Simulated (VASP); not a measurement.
Tl3Cl: single point with PBE

Crystal: Tl3Cl.

```
Tl Cl
1.0
     5.01368    0.00000    0.00000
     0.00000    5.01368    0.00000
     0.00000    0.00000    5.01368
Tl Cl
3 1
Direct
  0.50000 0.50000 0.00000
  0.00000 0.50000 0.50000
  0.50000 0.00000 0.50000
  0.00000 0.00000 0.00000
```

The cell comes from a database or a generator and needn't be the stable form of this composition.

```
Program             : VASP 6.6.1
Task                : single point
Functional          : PBE
Potentials or basis : VASP PAW PBE potentials, release 54 (Tl_d, Cl)
Cutoff              : 520 eV
k mesh              : 6 × 6 × 6
Occupations         : gaussian, width 0.02 eV
Spin                : no spin polarisation
```

```
Pressure               : -0.1 GPa
Band gap on the k mesh : none (metal or under the smearing width)
```

Levels at points of the mesh, in eV from the Fermi level:
| k point | band 21 | band 22 | band 23 | band 24 | band 25 | band 26 |
| --- | --- | --- | --- | --- | --- | --- |
| (0.00, 0.00, 0.00) | -4.08 | -4.08 | 0.06 | 0.06 | 0.06 | 3.96 |
| (0.50, 0.00, 0.00) | -3.77 | -3.08 | 0.17 | 0.17 | 1.83 | 2.71 |
| (0.50, 0.50, 0.00) | -3.11 | -3.11 | -1.01 | 0.60 | 2.04 | 2.04 |
| (0.50, 0.50, 0.50) | -4.52 | -4.52 | -2.82 | 0.76 | 0.76 | 0.76 |

Run time: 48 s on 1 thread of Intel(R) Xeon(R) 6975P-C (Granite Rapids), on a shared host, peak memory 0.26 GiB.

The run has no spin-orbit coupling, so splittings on Tl are missing.
